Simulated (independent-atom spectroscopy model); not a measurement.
Calculated for a thin film: kinematic factor at the mean atomic weight, Rutherford cross section in the laboratory frame with L'Ecuyer screening, area = atoms × cross section. Energy loss, isotope splitting and nuclear resonances are left out, resolution is ideal, and atoms about as light as the ion give no peak. Conditions: 1 MeV ⁴He ions, scattering angle 160°.

**Question.** Every element of the compound shows at least one peak. Which elements are present, and in what ratio?

| energy (keV) | relative intensity |
| --- | --- |
| 525 | 13.8 |
| 615 | 100.0 |
| 707 | 87.2 |

In this model the signal per atom, relative to the largest, is 0.316 for the peak at 525, 0.573 for the peak at 615, 1.00 for the peak at 707.

**Answer.** MgSc₂S₄. Assignments: 525 Mg, 615 S, 707 Sc. Intensity over signal per atom gives Mg 13.8/0.316 ≈ 44, S 100.0/0.573 ≈ 170, Sc 87.2/1.00 ≈ 87, in the ratio 1 : 4 : 2.
